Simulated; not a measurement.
## LuBi under changes of volume

One of the cells (29.848 Å³/atom); the others are scaled copies at fixed shape and fractional positions:

```
Bi Lu
1.0
     0.00000    3.10197    3.10197
     3.10197    0.00000    3.10197
     3.10197    3.10197    0.00000
Bi Lu
1 1
Direct
  0.00000 0.00000 0.00000
  0.50000 0.50000 0.50000
```

The cell comes from a database or a generator and needn't be the stable form of this composition.

```yaml
Program: an electronic-structure code
Functional: r2SCAN
Potentials_or_basis: all-electron LAPW, scalar-relativistic
Cutoff: 216 eV (chosen from the basis error)
Basis_error_allowed: 0.001 eV/atom
k_mesh: 8 × 8 × 8
Occupations: fermi-dirac, width 0.05 eV
Spin: no spin polarisation
```

```csv
volume (Å³/atom),energy over the lowest point (meV/atom),pressure (GPa)
28.057,21.56,4.2
28.654,?,?
29.251,2.07,1.2
29.848,0.00,-0.1
30.445,2.36,-1.2
31.042,8.74,-2.2
31.639,18.78,-3.2
```

**Question.** What does the run at 28.654 Å³/atom give?

**Answer.** Energy over the lowest point 9.06 meV/atom; pressure 2.6 GPa.

Worked out: A Birch-Murnaghan fit of order 3 (a polynomial in V^(-2/3)) to the other rows has its minimum at 29.82 Å³/atom with B0 = V·E''(V) = 60 GPa and B' = 4.1. It gives 9.09 meV/atom at 28.654 Å³/atom, against the run's 9.06, and -dE/dV = 2.6 GPa, against 2.6.

Energies are extrapolated to zero smearing.

Time and hardware: 7 timed runs behind this (r2SCAN single point; inputs of 2 atoms) needed 11 to 14 s of wall time each (median 12 s), on one thread of Intel Xeon 6975P-C (Granite Rapids). Launch command: `dft run input.yaml --threads 1 --pin off --max-ram 3072MiB --backend cpu --events-out ev --progress --plain --runs-dir out`. The hosts were shared, so the times are rough. The program was a development build.
